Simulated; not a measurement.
**Ge (Germanium): a relaxation**

The task, for Ge (Germanium): find the bulk's equilibrium cell.

Method: DFT PBE+D3(BJ), scalar-relativistic, plane waves, PAW.

1 further run of the same task is left out (set aside as unsound or not needed).

**The experiment to reproduce.**

The values are for bulk germanium in the cubic diamond structure (Fd-3m); all but the Raman line are taken from reference works and serve as general guides rather than fine tests. The room-temperature lattice constant is 0.5658 nm [5] and the density at 298 K is 5.3234 g/cm³ [6]; the two agree to within 0.1%. At room temperature the linear thermal expansion coefficient is 5.8 × 10⁻⁶ /K and the specific heat is 0.31 J/(g K) [7]. The room-temperature elastic constants are C11 = 1.289, C12 = 0.483 and C44 = 0.671, in units of 10¹² dyn/cm² [3]. Coherent inelastic neutron scattering at room temperature puts the zone-centre optical phonon at 9.02 ± 0.02 THz [1]. Micro-Raman scattering with 488 nm excitation gives 301 cm⁻¹ for the same mode in a bulk reference sample [8], which agrees within the neutron uncertainty. At X the neutron frequencies are 2.38 ± 0.02 THz (TA), 7.14 ± 0.02 THz (the degenerate LA/LO mode) and 8.17 ± 0.03 THz (TO) [1]. At L they are 1.87 ± 0.02 THz (TA), 6.63 ± 0.04 THz (LA), 7.27 ± 0.02 THz (the optical mode of L1 symmetry) and 8.55 ± 0.03 THz (TO) [1].

The fundamental gap is indirect, from Γ8 to L6, and magnetotransmission at 1.5 K gives 0.744 ± 0.001 eV [4]. The 1S indirect exciton, measured at 2.1 and 5.1 K, lies at 0.74046 ± 0.00003 eV [4], lower by the exciton binding energy of roughly 4 meV, so it is not itself the band gap. The direct gap at Γ, from magnetoabsorption, is 0.898 ± 0.001 eV at 1.5 K and 0.805 ± 0.001 eV at 293 K [4], a fall of 0.093 eV on warming. Electroreflectance at 10 K gives a valence-band spin-orbit splitting of 0.297 eV [4]. A static calculation without spin-orbit coupling misses the rise of the valence-band top by a third of this splitting, about 0.1 eV, as well as the zero-point lowering of the gaps, and both omissions make its gaps larger. The pressure coefficients are 5 × 10⁻⁶ eV cm²/kgf for the indirect gap and 12 × 10⁻⁶ eV cm²/kgf for the direct gap [9], or about 0.05 and 0.12 eV/GPa. The static dielectric constant at room temperature is 16.0 [7].

Cyclotron and magnetophonon resonance over 30–100 K give electron masses at the L minimum of 0.0807 ± 0.0008 m0 (transverse) and 1.57 ± 0.03 m0 (longitudinal) [2]. At 30 K the electron mass at Γ is 0.0380 ± 0.0005 m0 from piezomagnetoreflectance, and the split-off hole mass is 0.095 ± 0.007 m0 from piezomagnetoabsorption [2]. Cyclotron resonance at 4 K, with the field along [100], [110] and [111] in turn, gives heavy-hole masses of 0.284 ± 0.001, 0.352 ± 0.004 and 0.376 ± 0.001 m0, and light-hole masses of 0.0438 ± 0.0003, 0.0430 ± 0.0003 and 0.0426 ± 0.0002 m0 [2]. These hole masses describe orbits around the field direction, not the band curvature along it.

Sources

[1] a printed reference work, on heat capacities and phonon frequencies of group IV semiconductors
[2] a printed reference work, on effective masses and transport in group IV semiconductors
[3] a printed reference work, on silicon and semiconductor properties for mechanical sensors
[4] a printed reference work, on band gaps and excitons of Group IV semiconductors
[5] a printed reference work, on introduction to compound semiconductors and their properties
[6] a printed reference work, on unit conversions and silicon and germanium properties
[7] a printed reference work, on semiconductor property tables for germanium, silicon, gallium arsenide
[8] "Defect-free high Sn-content GeSn on insulator grown by rapid melting growth" (2016, doi:10.1038/srep38386)
[9] a printed reference work, on pressure dependence of semiconductor energy gaps

Compared below:

From “Tuning superconductivity in nanosecond laser annealed boron doped Si1-xGex epilayers”, 2024, arxiv:2404.02748, for a bulk crystal of Ge: lattice constant a 5.6578 Å.

The runs below are set against these values where they give the same quantity.

## Step 1: The system as given

The structure is cubic, space group Fd-3m (No. 227). The conventional cell has a = 5.658 Å, b = 5.658 Å, c = 5.658 Å, α = 90.00°, β = 90.00°, γ = 90.00°. Ge (site symmetry -43m) is surrounded by 4 Ge at 2.45 Å.

As a file:

```xyz
2
Lattice="0.0000 2.8289 2.8289 2.8289 0.0000 2.8289 2.8289 2.8289 0.0000" Properties=species:S:1:pos:R:3 pbc="T T T"
Ge    0.0000    0.0000    0.0000
Ge    1.4145    1.4145    1.4145
```

Source of the structure: the Crystallography Open Database.

## Step 2: Quick check of gap, pressure and forces

The input, input.yaml:

```yaml
crystal:
  lattice:
    - [0.0, 2.82891, 2.82891]
    - [2.82891, 0.0, 2.82891]
    - [2.82891, 2.82891, 0.0]
  atoms:
    - { symbol: Ge, position: [0.0, 0.0, 0.0] }
    - { symbol: Ge, position: [0.25, 0.25, 0.25] }
basis:
  ecutwfc: 420
kpoints:
  mp_grid: { grid: [6, 6, 6] }
hamiltonian:
  xc: pbe
  dispersion: d3bj
scf:
  occupations: { method: gaussian, width: 0.1 }
output:
  forces: true
  stress: true
  eigenvalues: true
```

On the command line:

```bash
$ dft run input.yaml --threads 1 --pin off --max-ram 2560MiB --backend cpu --events-out ev --progress --plain --runs-dir out
```

Log, cut to the lines that bear on the results:

```text
Warning: RAYON_NUM_THREADS=1 ignored (pool sized by the plan → 1); use --threads N
[...]
Pseudopotentials: kind: paw
Pseudopotential: Ge, paw, valence charge 14, recommended cutoff 420 eV (normal), Ge.paw
Functional definition: PBE
[...]
Crystal: 2 atoms, lattice volume = 45.278 Å³
Basis set: ecut = 420 eV, 893 PW (Γ), exchange–correlation on 54×54×54 points (8 copies of the dense FFT grid, shifted against one another)
Bands: 18, of which v1, the nominal top of the filled ones, is band 14 counted from 1 (13 counted from 0)
Symmetry: 48 space group operations
Space group: Fd-3m (ITA 227), of the structure as read, at distance tolerance 3.6e-5 Å
k-points: 16 of 216
[...]
SCF iter   1: F=—  HF=-8590.491105 eV  |F-HF|=—  |Δ(HF+E_count)|=         —  Δρ=9.44e-4  dr2=3.00e-4  ethr=1.77e-3  ⟨swp⟩=5.6  Hψ=1324  notcnv=0
[...]
SCF iter   6: F=-8590.490599 eV  HF=-8590.490599 eV  |F-HF|=5.52e-8  |Δ(HF+E_count)|=   4.74e-7  Δρ=1.08e-5  dr2=2.16e-8  ethr=3.57e-10  ⟨swp⟩=5.0  Hψ=1302  notcnv=0
[...]
SCF converged after 6 iterations
Free energy (F): -8590.490599 eV
[...]
E sigma→0 (E₀):  -8590.490070 eV
Entropy (-TS):   -0.001057 eV (-0.529 meV/atom)
Fermi energy:    8.634695 eV
[...]
--- Forces (eV/Å), atoms counted from 1 ---
  atom   1  Ge    -0.00000000    -0.00000000    -0.00000000
  atom   2  Ge    -0.00000000    -0.00000000    -0.00000000
[...]
--- Stress (GPa, compression-positive) ---
        1.509185      -0.000000      -0.000000
       -0.000000       1.509185       0.000000
       -0.000000       0.000000       1.509185
  P = ⅓ Tr σ = 1.5092 GPa (15.092 kbar)
--- Band table (eV; the first three rows and the last of 16) ---
  k-point 0: bands = ["-16.2135", "-16.2135", "-16.2135", "-16.1780", "-16.1780", "-15.9663", "-15.9663", "-15.9663", "-15.9534", "-15.9534", "-4.1887", "8.5856", "8.5856", "8.5856", "8.6162", "11.1312", "11.1312", "11.1312"]
[...]
```

Run time: 2.5 s. Hardware: 1 thread of Intel Xeon at 2.50GHz (Skylake/Cascade Lake), shared host; peak memory 0.3 GiB.

The probe gives pressure 1.5 GPa, largest force 0.00 eV/Å, gap on this mesh none (metal). The gap decides the next run's mesh: 14×14×14 points.

## Step 3: Full relaxation

Changes to input.yaml since step 2:

```diff
@@ -11,3 +11,3 @@
 kpoints:
-  mp_grid: { grid: [6, 6, 6] }
+  mp_grid: { grid: [14, 14, 14] }
 hamiltonian:
@@ -21 +21,6 @@
   eigenvalues: true
+relax:
+  adjacent_minimum: "off"
+  f_tol: 0.005
+  max_steps: 80
+  cell: { stress_tol: 0.05 }
```

On the command line:

```bash
$ dft run input.yaml --threads 1 --pin off --max-ram 2560MiB --backend cpu --events-out ev --progress --plain --runs-dir out
```

Log:

```text
Warning: RAYON_NUM_THREADS=1 ignored (pool sized by the plan → 1); use --threads N
Engine: dft, x86_64-unknown-linux-gnu
[... 3 set-up lines as earlier in the session ...]
  parameter kappa = 0.804
  parameter beta = 0.06672455060314922
  exchange = pbe_x(kappa = kappa, mu = beta*pi^2/3)
  correlation = pbe_c(beta = beta)
Crystal: 2 atoms, lattice volume = 45.278 Å³
Basis set: ecut = 420 eV, 893 PW (Γ), exchange–correlation on 54×54×54 points (8 copies of the dense FFT grid, shifted against one another)
Bands: 18, of which v1, the nominal top of the filled ones, is band 14 counted from 1 (13 counted from 0)
[... 2 set-up lines as earlier in the session ...]
k-points: 104 of 2744
Non-local potential: Ge, projectors of the file, l = 0: 2, l = 1: 2, l = 2: 3, l = 3: 1
PAW form: soft (Blöchl's): semilocal exchange-correlation on the pseudo side does not see the compensation charge
PAW one-centre angular grid: Ge, 590 points (default); XC on 64 Gauss nodes
Initial density: superposition of atomic densities (neutral atoms: chi_scale 0, normalization atom), corrected by the library's trained network
Initial wavefunctions: pseudopotential atomic-orbital guess
Functional: x = pbe(κ = 0.804, μ = 0.2195149727645171), c = pbe(β = 0.06672455060314922)
SCF iter   1: F=—  HF=-8590.535507 eV  |F-HF|=—  |Δ(HF+E_count)|=         —  Δρ=1.31e-3  dr2=8.06e-4  ethr=1.77e-3  ⟨swp⟩=5.7  Hψ=8800  notcnv=0
preconditioner: auto → none  [insulator: Δε(μ)=0.149 eV  Ē_g=23.453 eV  σ=0.100 eV  W_gap=0.59  n_scr=14 (ndim 8)  ℏωp=29.2 eV  f_vac=0.080  D(μ)=0.02/eV (n_scr^D=0)  ε∞_Penn≈2.6]
SCF iter   2: F=—  HF=-8590.535004 eV  |F-HF|=—  |Δ(HF+E_count)|=   5.03e-4  Δρ=9.07e-4  dr2=2.35e-4  ethr=2.88e-6  ⟨swp⟩=2.0  Hψ=3911  notcnv=0
SCF iter   3: F=—  HF=-8590.534994 eV  |F-HF|=—  |Δ(HF+E_count)|=   1.04e-5  Δρ=2.99e-4  dr2=2.81e-5  ethr=8.40e-7  ⟨swp⟩=2.0  Hψ=3329  notcnv=0
SCF iter   4: F=—  HF=-8590.535025 eV  |F-HF|=—  |Δ(HF+E_count)|=   3.16e-5  Δρ=8.17e-5  dr2=2.49e-6  ethr=1.00e-7  ⟨swp⟩=2.0  Hψ=2291  notcnv=0
iter 5 did not close the SCF: its close was put off for the readings that it lacked (scf_convergence_deferred on its scf_iter line)
SCF iter   5: F=-8590.535025 eV  HF=-8590.535025 eV  |F-HF|=2.13e-8  |Δ(HF+E_count)|=   1.26e-7  Δρ=1.27e-5  dr2=3.80e-8  ethr=8.88e-9  ⟨swp⟩=2.0  Hψ=3331  notcnv=0
SCF iter   6: F=-8590.535025 eV  HF=-8590.535025 eV  |F-HF|=2.15e-9  |Δ(HF+E_count)|=   2.42e-8  Δρ=1.85e-6  dr2=8.32e-10  ethr=1.36e-10  ⟨swp⟩=2.0  Hψ=5939  notcnv=0
SCF 1 converged in 6 iterations: F = -8590.535025 eV  dr2 = 8.32e-10
relax step   1: F+E_penalty+E_count = -8590.53502539 eV  Δ(F+E_penalty+E_count) = +0.000e0 eV  max|allowed force component| = 4.626e-18 eV/Å  Δτ_max = 0.0000 Å  P = +1.487 GPa  Ω = 45.278 Å³  (6 SCF iters, dr2 threshold 1.00e-7 eV, accepted)
Crystal: 2 atoms, lattice volume = 46.078 Å³
Initial density: handed on by an earlier stage of this run
Initial wavefunctions: those handed on with the density
iter 1 solved again at ethr=1.10e-6 eV; its pass at ethr=3.10e-3 eV (dr2=3.09e-4 eV) is discarded
SCF iter   1: F=—  HF=-8590.539284 eV  |F-HF|=—  |Δ(HF+E_count)|=         —  Δρ=7.61e-4  dr2=3.15e-4  ethr=1.10e-6  ⟨swp⟩=3.0  Hψ=11622  notcnv=0
preconditioner: auto → none  [insulator: Δε(μ)=0.128 eV  Ē_g=23.372 eV  σ=0.100 eV  W_gap=0.58  n_scr=14 (ndim 8)  ℏωp=28.9 eV  f_vac=0.081  D(μ)=0.03/eV (n_scr^D=0)  ε∞_Penn≈2.5]
SCF iter   2: F=—  HF=-8590.539298 eV  |F-HF|=—  |Δ(HF+E_count)|=   1.40e-5  Δρ=3.59e-4  dr2=6.17e-5  ethr=1.10e-6  ⟨swp⟩=1.0  Hψ=1872  notcnv=0
SCF iter   3: F=—  HF=-8590.539310 eV  |F-HF|=—  |Δ(HF+E_count)|=   1.16e-5  Δρ=7.37e-5  dr2=8.93e-7  ethr=2.21e-7  ⟨swp⟩=2.0  Hψ=2289  notcnv=0
SCF iter   4: F=-8590.539310 eV  HF=-8590.539310 eV  |F-HF|=9.01e-8  |Δ(HF+E_count)|=   4.05e-7  Δρ=2.24e-5  dr2=1.43e-7  ethr=7.14e-10  ⟨swp⟩=5.2  Hψ=8605  notcnv=0
SCF 2 converged in 4 iterations: F = -8590.539310 eV  dr2 = 1.43e-7
relax step   2: F+E_penalty+E_count = -8590.53930970 eV  Δ(F+E_penalty+E_count) = -4.284e-3 eV  max|allowed force component| = 5.898e-17 eV/Å  Δτ_max = 0.0000 Å  P = +0.298 GPa  Ω = 46.078 Å³  energy of the carried Pulay correction = -1.296e-4 eV  (4 SCF iters, dr2 threshold 2.00e-7 eV, accepted)
Crystal: 2 atoms, lattice volume = 46.283 Å³
iter 1 solved again at ethr=1.02e-7 eV; its pass at ethr=3.10e-3 eV (dr2=2.85e-5 eV) is discarded
SCF iter   1: F=—  HF=-8590.539481 eV  |F-HF|=—  |Δ(HF+E_count)|=         —  Δρ=1.98e-4  dr2=2.04e-5  ethr=1.02e-7  ⟨swp⟩=2.0  Hψ=10140  notcnv=0
preconditioner: auto → none  [insulator: Δε(μ)=0.115 eV  Ē_g=23.356 eV  σ=0.100 eV  W_gap=0.54  n_scr=14 (ndim 8)  ℏωp=28.9 eV  f_vac=0.076  D(μ)=0.04/eV (n_scr^D=0)  ε∞_Penn≈2.5]
SCF iter   2: F=—  HF=-8590.539474 eV  |F-HF|=—  |Δ(HF+E_count)|=   6.58e-6  Δρ=9.70e-5  dr2=4.34e-6  ethr=7.28e-8  ⟨swp⟩=1.0  Hψ=1872  notcnv=0
SCF iter   3: F=-8590.539476 eV  HF=-8590.539476 eV  |F-HF|=4.35e-9  |Δ(HF+E_count)|=   1.89e-6  Δρ=1.44e-5  dr2=3.45e-8  ethr=7.14e-10  ⟨swp⟩=3.4  Hψ=8017  notcnv=0
SCF 3 converged in 3 iterations: F = -8590.539476 eV  dr2 = 3.45e-8
relax step   3: F+E_penalty+E_count = -8590.53947605 eV  Δ(F+E_penalty+E_count) = -1.664e-4 eV  max|allowed force component| = 6.939e-17 eV/Å  Δτ_max = 0.0000 Å  P = +0.013 GPa  Ω = 46.283 Å³  energy of the carried Pulay correction = -1.624e-4 eV  (3 SCF iters, dr2 threshold 2.00e-7 eV, accepted)
Initial wavefunctions: pseudopotential atomic-orbital guess (no wavefunctions were taken with the density)
iter 1 solved again at ethr=2.92e-7 eV; its pass at ethr=3.10e-3 eV (dr2=8.18e-5 eV) is discarded
SCF iter   1: F=—  HF=-8590.527438 eV  |F-HF|=—  |Δ(HF+E_count)|=         —  Δρ=1.08e-3  dr2=1.98e-5  ethr=2.92e-7  ⟨swp⟩=2.2  Hψ=12783  notcnv=0
preconditioner: auto → none  [insulator: Δε(μ)=0.120 eV  Ē_g=23.362 eV  σ=0.100 eV  W_gap=0.56  n_scr=14 (ndim 8)  ℏωp=28.9 eV  f_vac=0.076  D(μ)=0.04/eV (n_scr^D=0)  ε∞_Penn≈2.5]
SCF iter   2: F=—  HF=-8590.536343 eV  |F-HF|=—  |Δ(HF+E_count)|=   8.91e-3  Δρ=5.41e-4  dr2=3.56e-6  ethr=7.06e-8  ⟨swp⟩=2.0  Hψ=2294  notcnv=0
SCF iter   3: F=—  HF=-8590.538890 eV  |F-HF|=—  |Δ(HF+E_count)|=   2.55e-3  Δρ=2.47e-4  dr2=1.44e-6  ethr=1.27e-8  ⟨swp⟩=2.7  Hψ=3129  notcnv=0
SCF iter   4: F=—  HF=-8590.539630 eV  |F-HF|=—  |Δ(HF+E_count)|=   7.40e-4  Δρ=2.46e-5  dr2=8.03e-8  ethr=5.14e-9  ⟨swp⟩=3.0  Hψ=3554  notcnv=0
SCF iter   5: F=—  HF=-8590.539634 eV  |F-HF|=—  |Δ(HF+E_count)|=   3.83e-6  Δρ=3.20e-6  dr2=3.99e-9  ethr=2.87e-10  ⟨swp⟩=2.0  Hψ=3332  notcnv=0
SCF iter   6: F=—  HF=-8590.539634 eV  |F-HF|=—  |Δ(HF+E_count)|=   6.85e-9  Δρ=5.47e-7  dr2=1.94e-10  ethr=1.43e-11  ⟨swp⟩=2.0  Hψ=2285  notcnv=0
SCF iter   7: F=—  HF=-8590.539634 eV  |F-HF|=—  |Δ(HF+E_count)|=  9.75e-10  Δρ=1.91e-7  dr2=3.24e-11  ethr=1.00e-12  ⟨swp⟩=5.9  Hψ=7259  notcnv=0
SCF iter   8: F=-8590.539634 eV  HF=-8590.539634 eV  |F-HF|=1.82e-12  |Δ(HF+E_count)|=  6.37e-11  Δρ=1.14e-8  dr2=1.25e-13  ethr=1.00e-12  ⟨swp⟩=5.2  Hψ=7101  notcnv=0
SCF 4 converged in 8 iterations: F = -8590.539634 eV  dr2 = 1.25e-13
relax step   4: F+E_penalty+E_count = -8590.53963393 eV  Δ(F+E_penalty+E_count) = -1.579e-4 eV  max|allowed force component| = 1.018e-16 eV/Å  Δτ_max = 0.0000 Å  P = +0.014 GPa  Ω = 46.283 Å³  stress off target by 1.44e-2 GPa  SCF on the basis re-selected at this cell (its energy is not comparable with the rows above)  (8 SCF iters)
basis re-selected at this cell: Δ(F+E_penalty+E_count) = -1.579e-4 eV, ΔP = +0.001 GPa vs the last step (what re-selecting the basis moved, of the pressure what is left beyond the Pulay correction that the steps carried, after the strain that the cell walked since its last selection, with what the two solves' SCF thresholds leave and, on support functions, any second-order correction that the steps lacked; it is no measure of the basis error at this ecutwfc). This SCF's stress stands 1.44e-2 GPa from its target on what of the cell is left free (relax.cell.stress_tol is 5.00e-2 GPa) and its largest allowed force component is 1.02e-16 eV/Å (relax.f_tol is 5.00e-3 eV/Å): within both
SCF converged after 8 iterations
Free energy (F): -8590.539634 eV
Harris-Foulkes:  -8590.539634 eV  (|F-HF|=1.82e-12)
Internal energy: -8590.539439 eV  (E = F + TS)
E sigma→0 (E₀):  -8590.539537 eV
Entropy (-TS):   -0.000194 eV (-0.097 meV/atom)
Fermi energy:    8.312343 eV
--- Per-component energies (eV) ---
  E_band       = -305.397564
  E_kinetic    = 222.598296
  E_local      = -4972.337235  (includes V_loc(G=0)·N_el)
  E_nonlocal   = 836.851140
  E_hartree    = 2181.050044
  E_xc         = -151.008843
  E_vxc        = -129.036970  (∫ρ·V_xc dr)
  E_paw        = -4039.577539  (= ΣΔE_a)
  E_vpaw       = -625.573501  (= ΣTr[D̂ρ^β])
  E_aug_tail   = 0.000600  (compensation charges beyond the density's cutoff)
  E_ewald      = -2667.534753
  E_disp       = -0.581150  (pairwise vdW)
  E_smearing   = -0.000194  (= −TS)
  E_closure    = -0.000000  (closes the sum)
  Σ components = -8590.539634   (vs F -8590.539634, Δ=0.00e0)
--- Forces (eV/Å), atoms counted from 1 ---
  atom   1  Ge    -0.00000000    -0.00000000     0.00000000
  atom   2  Ge     0.00000000     0.00000000     0.00000000
  max |Σ_I F_I| component: 5.55e-17 eV/Å
--- Stress (GPa, compression-positive) ---
        0.014374       0.000000       0.000000
        0.000000       0.014374      -0.000000
        0.000000       0.000000       0.014374
  P = ⅓ Tr σ = 0.0144 GPa (0.144 kbar)
--- Band table (eV; the first three rows and the last of 104) ---
  k-point 0: bands = ["-16.4840", "-16.4840", "-16.4840", "-16.4500", "-16.4500", "-16.2500", "-16.2500", "-16.2500", "-16.2389", "-16.2389", "-4.3204", "8.1181", "8.2873", "8.2873", "8.2873", "10.8276", "10.8276", "10.8276"]
  k-point 1: bands = ["-16.4871", "-16.4871", "-16.4832", "-16.4458", "-16.4458", "-16.2555", "-16.2555", "-16.2509", "-16.2340", "-16.2340", "-4.2593", "6.9220", "8.1652", "8.1652", "9.0721", "10.9909", "10.9909", "11.0885"]
  k-point 2: bands = ["-16.4932", "-16.4932", "-16.4809", "-16.4369", "-16.4369", "-16.2641", "-16.2641", "-16.2536", "-16.2270", "-16.2270", "-4.0776", "5.5590", "7.8850", "7.8850", "9.2098", "11.3665", "11.3665", "11.9721"]
  k-point 103: bands = ["-16.5286", "-16.5286", "-16.3975", "-16.3975", "-16.3480", "-16.3480", "-16.3172", "-16.3172", "-16.1879", "-16.1879", "-0.4306", "-0.4306", "4.5203", "4.5203", "11.9243", "11.9243", "13.6253", "13.6253"]
--- Relaxed structure (3 steps of the walk, 3 accepted, 1 SCFs on fresh bases) ---
  F+E_penalty+E_count = -8590.53963393 eV   max|allowed force component| = 1.018e-16 eV/Å   (the final SCF, on the basis selected at the relaxed cell)
  cell:  # Å, volume = 46.2834 Å³
    - [2.2292252643918218e-35, 2.8496956744602633, 2.8496956744602633]
    - [2.8496956744602633, 1.7833802115134568e-34, 2.8496956744602633]
    - [2.8496956744602633, 2.8496956744602633, 4.7769112808396176e-35]
  atoms:
    - { symbol: Ge, position: [-1.5069854392618225e-35, 6.559818970904404e-36, -6.559818970904404e-36] }
    - { symbol: Ge, position: [0.25, 0.25, 0.25] }
```

Wall time 43 s (1 thread of Intel Xeon at 2.50GHz (Skylake/Cascade Lake), shared host); peak memory 0.4 GiB.

Relaxation path:

```
step  E - E(step 1) (eV/cell)  largest force component (eV/Å)  pressure (GPa)  volume (Å³)
   1                   0.0000                          0.0000            1.49        45.28
   2                  -0.0043                          0.0000            0.30        46.08
   3                  -0.0045                          0.0000            0.01        46.28
   4                  -0.0046                          0.0000            0.01        46.28
```

Step 1 is the start. Step 4 repeats the geometry before it on a plane-wave basis chosen anew for that cell, so its energy need not be comparable with the rows above.

Lengths and angles in the start's conventional setting:

|  | before | after | change |
| --- | --- | --- | --- |
| a (Å) | 5.658 | 5.699 | +0.7 % |
| b (Å) | 5.658 | 5.699 | +0.7 % |
| c (Å) | 5.658 | 5.699 | +0.7 % |
| volume (Å³/atom) | 22.64 | 23.14 | +2.2 % |
| shortest distance (Å) | 2.450 | 2.468 | +0.7 % |
| space group (0.01 Å) | Fd-3m | Fd-3m | same |

Forces and stress were held to the start's 48 operations: a distortion of lower symmetry was not tested.

## Step 4: Outcome

| quantity | value |
| --- | --- |
| bulk: relaxed cell (conventional) | a = 5.699 Å, b = 5.699 Å, c = 5.699 Å, α = 90.00°, β = 90.00°, γ = 90.00° |
| bulk: space group (0.01 Å) | Fd-3m (No. 227) |
| bulk: volume | 23.14 Å³/atom |

Relaxation raised the bulk's volume by 2.2 %. Against the measured lattice constant a of Ge, 5.6578 Å (quoted in “Tuning superconductivity in nanosecond laser annealed boron doped Si1-xGex epilayers”, 2024, arxiv:2404.02748), the calculated 5.699 Å is off by +0.7 %. 2 values of this kind are on record in papers (5.6578 to 5.658 Å); this one was drawn at random among those near their median. That is the cell relaxed with PBE+D3(BJ), without thermal expansion or zero-point motion. Ge is measured to have a gap, so the metal found with PBE+D3(BJ) is a failure of that level.

Counted by bands, a gap of 0.03 eV stays open on the mesh in one run that reads as metallic: the smearing reaches across it.
